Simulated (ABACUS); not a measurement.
# MgO2 (Pa-3) in ABACUS: a series of runs

One crystal, MgO2, is run at these levels: PBE; tasks: relaxation of the atoms.

All numbers are computed with ABACUS 3.10.1; they aren't measurements. Logs are shortened: lines on timing, memory, paths and dates and some standing lists are left out, and cuts for length are marked.

### 1 Starting point

It takes space group Pa-3 (No. 205, cubic). Conventional cell: a = 4.829 Å, b = 4.829 Å, c = 4.829 Å, α = 90.00°, β = 90.00°, γ = 90.00°. Around Mg (site symmetry -3) lie 6 O at 2.07 Å. O (site symmetry 3) is surrounded by 1 O at 1.50 Å.

The cell is a database's computed one.

### 2 Relaxation of the atoms, PBE

Input file run_abacus.py:

```python
"""ABACUS run from a structure file: ASE reads it, the script writes STRU, KPT and INPUT."""
import re
import subprocess
from ase.io import read
from ase.units import Bohr

atoms = read("MgO2.cif")
atoms = atoms[(-atoms.numbers).argsort(kind="stable")]  # ABACUS lists atoms element by element
pseudo = {'Mg': 'Mg.upf', 'O': 'O.upf'}
orbital = {'Mg': 'Mg_confined-atom_8au_3s2p1d.orb', 'O': 'O_confined-atom_6au_2s2p1d.orb'}
magmoms = None
kmesh = [4, 4, 4]
params = {
    'suffix': 'MgO2',
    'calculation': 'relax',
    'basis_type': 'lcao',
    'pseudo_dir': './',
    'orbital_dir': './',
    'symmetry': 1,
    'dft_functional': 'pbe',
    'ecutwfc': 100,
    'pseudo_rcut': 7,
    'nspin': 1,
    'nbands': 53,
    'ks_solver': 'genelpa',
    'smearing_method': 'fd',
    'smearing_sigma': 0.00367493,
    'scf_thr': 1e-07,
    'scf_nmax': 100,
    'mixing_type': 'broyden',
    'mixing_beta': 0.7,
    'cal_force': 1,
    'cal_stress': 1,
    'out_mul': 1,
    'relax_nmax': 60,
    'force_thr_ev': 0.02,
    'relax_method': 'cg',
    'out_stru': 1,
}

symbols = atoms.get_chemical_symbols()
elements = list(dict.fromkeys(symbols))
lines = ["ATOMIC_SPECIES"] + [f"{e} {atoms.get_masses()[symbols.index(e)]:.4f} {pseudo[e]}" for e in elements]
if orbital:
    lines += ["", "NUMERICAL_ORBITAL"] + [orbital[e] for e in elements]
lines += ["", "LATTICE_CONSTANT", f"{1 / Bohr:.10f}", "", "LATTICE_VECTORS"]
lines += [" ".join(f"{x:.10f}" for x in v) for v in atoms.cell]
lines += ["", "ATOMIC_POSITIONS", "Direct"]
for e in elements:
    lines += ["", e, "0.0", str(symbols.count(e))]
    for i, p in enumerate(atoms.get_scaled_positions(wrap=False)):
        if symbols[i] == e:
            mag = "" if magmoms is None else " mag " + " ".join(str(x) for x in (magmoms[i] if isinstance(magmoms[i], list) else [magmoms[i]]))
            lines.append(" ".join(f"{x:.10f}" for x in p) + " 1 1 1" + mag)
open("STRU", "w").write("\n".join(lines) + "\n")
open("KPT", "w").write("K_POINTS\n0\nGamma\n%d %d %d 0 0 0\n" % tuple(kmesh))
open("INPUT", "w").write("INPUT_PARAMETERS\n" + "".join(f"{k:<20s}{v}\n" for k, v in params.items()))

done = subprocess.run(['mpirun', '-np', '4', 'abacus'])
if done.returncode:
    raise SystemExit(done.returncode)
log = open("OUT.MgO2/running_relax.log").read()
print("final energy (eV):", re.findall(r"FINAL_ETOT_IS (\S+)", log))
```

Input file MgO2.cif:

```cif
data_MgO2
_cell_length_a 4.82861247
_cell_length_b 4.82861247
_cell_length_c 4.82861247
_cell_angle_alpha 90.00000000
_cell_angle_beta 90.00000000
_cell_angle_gamma 90.00000000
_space_group_name_H-M_alt 'P1'
_space_group_name_Hall 'P 1'
_space_group_IT_number 1
loop_
_space_group_symop_operation_xyz
'x,y,z'
loop_
_atom_site_label
_atom_site_type_symbol
_atom_site_symmetry_multiplicity
_atom_site_Wyckoff_symbol
_atom_site_fract_x
_atom_site_fract_y
_atom_site_fract_z
_atom_site_occupancy
Mg1 Mg 1 a 0.0000000000 0.0000000000 0.0000000000 1
Mg2 Mg 1 a 0.5000000000 0.0000000000 0.5000000000 1
Mg3 Mg 1 a 0.5000000000 0.5000000000 0.0000000000 1
Mg4 Mg 1 a 0.0000000000 0.5000000000 0.5000000000 1
O1 O 1 a 0.5894244400 0.9105755600 0.0894244400 1
O2 O 1 a 0.9105755600 0.0894244400 0.5894244400 1
O3 O 1 a 0.0894244400 0.5894244400 0.9105755600 1
O4 O 1 a 0.4105755600 0.4105755600 0.4105755600 1
O5 O 1 a 0.5894244400 0.5894244400 0.5894244400 1
O6 O 1 a 0.9105755600 0.4105755600 0.0894244400 1
O7 O 1 a 0.0894244400 0.9105755600 0.4105755600 1
O8 O 1 a 0.4105755600 0.0894244400 0.9105755600 1
```

Potentials or basis: PseudoDojo NC SR 0.4.1 PBE standard, DZP LCAO (the cutoffs set its grid).

Command:

```sh
> OMP_NUM_THREADS=1 python run_abacus.py > log
```

running log:

```text
ABACUS v3.10.1

               Atomic-orbital Based Ab-initio Computation at UStc

 ------------------------------------------------------------------------------------

 READING GENERAL INFORMATION
                           global_out_dir = OUT.MgO2/
                           global_in_card = INPUT
                               pseudo_dir = ./
                              orbital_dir = ./
                                    DSIZE = 4
                                    GSIZE = 1

 READING UNITCELL INFORMATION
                                    ntype = 2
                  lattice constant (Bohr) = 1.88973
              lattice constant (Angstrom) = 1

 READING ATOM TYPE 1
                               atom label = Mg
                      L=0, number of zeta = 3
                      L=1, number of zeta = 2
                      L=2, number of zeta = 1
             number of atom for this type = 4

 READING ATOM TYPE 2
                               atom label = O
                      L=0, number of zeta = 2
                      L=1, number of zeta = 2
                      L=2, number of zeta = 1
             number of atom for this type = 8

                        TOTAL ATOM NUMBER = 12
DIRECT COORDINATES
    atom                   x                   y                   z     mag                  vx                  vy                  vz
taud_Mg1            0.0000000000        0.0000000000        0.0000000000  0.0000        0.0000000000        0.0000000000        0.0000000000
taud_Mg2            0.5000000000        0.0000000000        0.5000000000  0.0000        0.0000000000        0.0000000000        0.0000000000
taud_Mg3            0.5000000000        0.5000000000        0.0000000000  0.0000        0.0000000000        0.0000000000        0.0000000000
taud_Mg4            0.0000000000        0.5000000000        0.5000000000  0.0000        0.0000000000        0.0000000000        0.0000000000
taud_O1            0.5894244400        0.9105755600        0.0894244400  0.0000        0.0000000000        0.0000000000        0.0000000000
taud_O2            0.9105755600        0.0894244400        0.5894244400  0.0000        0.0000000000        0.0000000000        0.0000000000
taud_O3            0.0894244400        0.5894244400        0.9105755600  0.0000        0.0000000000        0.0000000000        0.0000000000
taud_O4            0.4105755600        0.4105755600        0.4105755600  0.0000        0.0000000000        0.0000000000        0.0000000000
taud_O5            0.5894244400        0.5894244400        0.5894244400  0.0000        0.0000000000        0.0000000000        0.0000000000
taud_O6            0.9105755600        0.4105755600        0.0894244400  0.0000        0.0000000000        0.0000000000        0.0000000000
taud_O7            0.0894244400        0.9105755600        0.4105755600  0.0000        0.0000000000        0.0000000000        0.0000000000
taud_O8            0.4105755600        0.0894244400        0.9105755600  0.0000        0.0000000000        0.0000000000        0.0000000000

                          Volume (Bohr^3) = 759.738
[... 445 lines left out ...]
 E_Harris       -739.8524933757      -10066.2095894166
 E_band         -96.9659081303       -1319.2888623164
 E_one_elec     -348.2273694815      -4737.8764244993
 E_Hartree      204.4427861821       2781.5868070716
 E_xc           -130.6860590938      -1778.0750528407
 E_Ewald        -465.3818538038      -6331.8449575351
 E_entropy(-TS) -0.0000000000        -0.0000000000
 E_descf        0.0000000000         0.0000000000
 E_exx          0.0000000000         0.0000000000
[... 39 lines left out ...]
 Largest gradient in force is 0.319639 eV/A.
 Threshold is 0.020000 eV/A.

 Relaxation is not converged yet!
DIRECT COORDINATES
    atom                   x                   y                   z     mag                  vx                  vy                  vz
taud_Mg1            0.0000000000        0.0000000000        0.0000000000  0.0000        0.0000000000        0.0000000000        0.0000000000
taud_Mg2            0.5000000000        0.0000000000        0.5000000000  0.0000        0.0000000000        0.0000000000        0.0000000000
taud_Mg3            0.5000000000        0.5000000000        0.0000000000  0.0000        0.0000000000        0.0000000000        0.0000000000
taud_Mg4            0.0000000000        0.5000000000        0.5000000000  0.0000        0.0000000000        0.0000000000        0.0000000000
taud_O1            0.5905313658        0.9094686342        0.0905313658  0.0000        0.0000000000        0.0000000000        0.0000000000
taud_O2            0.9094686342        0.0905313658        0.5905313658  0.0000        0.0000000000        0.0000000000        0.0000000000
taud_O3            0.0905313658        0.5905313658        0.9094686342  0.0000        0.0000000000        0.0000000000        0.0000000000
taud_O4            0.4094686342        0.4094686342        0.4094686342  0.0000        0.0000000000        0.0000000000        0.0000000000
taud_O5            0.5905313658        0.5905313658        0.5905313658  0.0000        0.0000000000        0.0000000000        0.0000000000
taud_O6            0.9094686342        0.4094686342        0.0905313658  0.0000        0.0000000000        0.0000000000        0.0000000000
taud_O7            0.0905313658        0.9094686342        0.4094686342  0.0000        0.0000000000        0.0000000000        0.0000000000
taud_O8            0.4094686342        0.0905313658        0.9094686342  0.0000        0.0000000000        0.0000000000        0.0000000000

 -------------------------------------------
 STEP OF RELAXATION : 3
 -------------------------------------------
 first order charge density extrapolation !

 SETUP SEARCHING RADIUS FOR PROGRAM TO SEARCH ADJACENT ATOMS
                  longest orb rcut (Bohr) = 8.000
   longest nonlocal projector rcut (Bohr) = 1.580
                     search radius (Bohr) = 19.161
              searching radius is (Bohr)) = 19.161
         searching radius unit is (Bohr)) = 1.890
                         PeriodicBoundary = 1
                        Radius(unit:lat0) = 10.140
                                   glayer = [ 4, 4, 4 ]
                             glayer_minus = [ 3, 3, 3 ]
[... 19 lines left out ...]
 Density error is 0.010102504899
----------------------------------------------------------
     Energy           Rydberg                 eV
----------------------------------------------------------
 E_KohnSham     -739.8521228637      -10066.2045483425
 E_Harris       -739.2487492700      -10057.9952294459
 E_Fermi        0.6707428828         9.1259250991
----------------------------------------------------------

[... 6 further cycles ...]
 LCAO ALGORITHM --------------- ION=   3  ELEC=   8--------------------------------

 Density error is 0.000000010525
----------------------------------------------------------
     Energy           Rydberg                 eV
----------------------------------------------------------
 E_KohnSham     -739.8546760720      -10066.2392865236
 E_KS(sigma->0) -739.8546760720      -10066.2392865236
 E_Harris       -739.8546756822      -10066.2392812200
 E_band         -97.0351097159       -1320.2303981913
 E_one_elec     -349.3069843080      -4752.5653377855
 E_Hartree      204.9886570813       2789.0137616736
 E_xc           -130.7464307168      -1778.8964509112
 E_Ewald        -464.7899181284      -6323.7912595004
 E_entropy(-TS) -0.0000000000        -0.0000000000
 E_descf        0.0000000000         0.0000000000
 E_exx          0.0000000000         0.0000000000
[... 369 lines left out ...]
 Largest gradient in force is 0.000188 eV/A.
 Threshold is 0.020000 eV/A.

 Relaxation is converged!

 --------------------------------------------
 !FINAL_ETOT_IS -10066.2392865235724457 eV
 --------------------------------------------
```

Wall time 23 s (4 MPI ranks of AMD EPYC 9R45 (Zen 5), shared host); peak memory 0.56 GiB.

What came out:

```yaml
Free_energy: -10066.2393 eV
Energy_gained_by_relaxing: 1.4 meV/atom
Ionic_steps: 3
Pressure_after_relaxing: 6.6 GPa
Band_gap_on_the_k_mesh: 3.70 eV, indirect (least direct gap 3.88 eV)
Mulliken_charges: Mg +1.19; O -0.59, -0.60 e
```

The path:
```csv
step,energy change (eV),largest force (eV/Å),pressure (GPa)
1,0.0000,0.4460,7.34
2,0.0134,0.5536,5.83
3,-0.0163,0.0003,6.65
```

Final structure:
```
Mg O
1.0
     4.82861    0.00000    0.00000
     0.00000    4.82861    0.00000
     0.00000    0.00000    4.82861
Mg O
4 8
Direct
  0.00000 0.00000 0.00000
  0.50000 0.00000 0.50000
  0.50000 0.50000 0.00000
  0.00000 0.50000 0.50000
  0.59053 0.90947 0.09053
  0.90947 0.09053 0.59053
  0.09053 0.59053 0.90947
  0.40947 0.40947 0.40947
  0.59053 0.59053 0.59053
  0.90947 0.40947 0.09053
  0.09053 0.90947 0.40947
  0.40947 0.09053 0.90947
```

Levels at points of the mesh, in eV from the valence-band top:
```
           k point  band 40  band 41  band 42  band 43  band 44  band 45  band 46  band 47  band 48  band 49
(0.00, 0.00, 0.00)    -0.49    -0.49    -0.49     0.00     0.00     4.27     4.28     4.28     4.28     6.77
(0.50, 0.00, 0.00)    -0.89    -0.73    -0.73    -0.12    -0.12     3.77     3.77     4.16     4.16     8.98
(0.50, 0.50, 0.00)    -0.69    -0.50    -0.50    -0.50    -0.50     3.96     3.96     3.96     3.96     9.81
(0.50, 0.50, 0.50)    -0.74    -0.58    -0.58    -0.58    -0.58     4.21     4.21     4.21     4.21     9.77
```

Caveat: the atomic orbitals were generated for these runs and aren't a published set; Mulliken charges move with the basis; the basis of atomic orbitals isn't converged, which shifts pressures, moduli and gaps.

### 3 Relaxation of the atoms, PBE (cell strained by +0.03 along c)

run_abacus.py is that of step 2.

Edit MgO2.cif of step 2 so:

```diff
@@ -3,3 +3,3 @@
 _cell_length_b 4.82861247
-_cell_length_c 4.82861247
+_cell_length_c 4.97347084
 _cell_angle_alpha 90.00000000
```

Potentials or basis: PseudoDojo NC SR 0.4.1 PBE standard, DZP LCAO (the cutoffs set its grid).

Command:

```sh
> OMP_NUM_THREADS=1 python run_abacus.py > log
```

Wall time 46 s (4 MPI ranks of AMD EPYC 9R45 (Zen 5), shared host); peak memory 0.8 GiB.

Results (log left out):

```
Free energy                  : -10066.2993 eV
Energy gained by relaxing    : 0.6 meV/atom
Ionic steps                  : 5
Pressure after relaxing      : 2.5 GPa
Largest force after relaxing : 0.006 eV/Å
Band gap on the k mesh       : 3.55 eV, indirect (least direct gap 3.75 eV)
Mulliken charges             : Mg +1.20, +1.21; O -0.60 e
```

Forces on the atoms (eV/Å):
```
Mg   0.000  0.000  0.000
Mg   0.000  0.000  0.000
Mg   0.000  0.000  0.000
Mg   0.000  0.000  0.000
O   -0.005  0.004  0.000
O    0.005 -0.004  0.000
O   -0.005 -0.004  0.000
O    0.005  0.004  0.000
O   -0.005 -0.004  0.000
O    0.005  0.004  0.000
O   -0.005  0.004  0.000
O    0.005 -0.004  0.000
```

Stress tensor (GPa, compression positive):
```
 4.09  0.00  0.00
 0.00  4.18  0.00
 0.00  0.00 -0.74
```

The path:
| step | energy change (eV) | largest force (eV/Å) | pressure (GPa) |
| --- | --- | --- | --- |
| 1 | 0.0000 | 0.2469 | 2.94 |
| 2 | 0.0001 | 0.2768 | 2.13 |
| 3 | -0.0060 | 0.0712 | 2.53 |
| 4 | -0.0073 | 0.0343 | 2.52 |
| 5 | -0.0077 | 0.0061 | 2.51 |

Final structure:
```
Mg O
1.0
     4.82861    0.00000    0.00000
     0.00000    4.82861    0.00000
     0.00000    0.00000    4.97347
Mg O
4 8
Cartesian
  0.0000 0.0000 0.0000
  2.4143 0.0000 2.4867
  2.4143 2.4143 0.0000
  0.0000 2.4143 2.4867
  2.8453 4.3966 0.4543
  4.3977 0.4320 2.9411
  0.4309 2.8463 4.5191
  1.9834 1.9823 2.0324
  2.8453 2.8463 2.9411
  4.3977 1.9823 0.4543
  0.4309 4.3966 2.0324
  1.9834 0.4320 4.5191
```

Levels at points of the mesh, in eV from the valence-band top:
```tsv
k point	band 40	band 41	band 42	band 43	band 44	band 45	band 46	band 47	band 48	band 49
(0.00, 0.00, 0.00)	-0.57	-0.51	-0.47	-0.11	0.00	4.09	4.13	4.13	4.15	6.39
(0.50, 0.00, 0.00)	-0.92	-0.73	-0.73	-0.17	-0.17	3.65	3.65	4.01	4.01	8.62
(0.00, 0.50, 0.00)	-0.92	-0.73	-0.73	-0.16	-0.16	3.61	3.61	4.03	4.03	8.62
(0.50, 0.50, 0.00)	-0.71	-0.54	-0.54	-0.54	-0.54	3.81	3.81	3.81	3.81	9.49
(0.00, 0.00, 0.50)	-0.94	-0.77	-0.77	-0.17	-0.17	3.58	3.58	4.01	4.01	8.56
(0.50, 0.00, 0.50)	-0.74	-0.53	-0.53	-0.53	-0.53	3.81	3.81	3.81	3.81	9.45
(0.00, 0.50, 0.50)	-0.74	-0.53	-0.53	-0.53	-0.53	3.82	3.82	3.82	3.82	9.43
(0.50, 0.50, 0.50)	-0.80	-0.60	-0.60	-0.60	-0.60	4.06	4.06	4.06	4.06	9.46
```

Caveat: the atomic orbitals were generated for these runs and aren't a published set; Mulliken charges move with the basis; the basis of atomic orbitals isn't converged, which shifts pressures, moduli and gaps. A k mesh can miss the band edges.

(Part 1 of 2 ends here.)
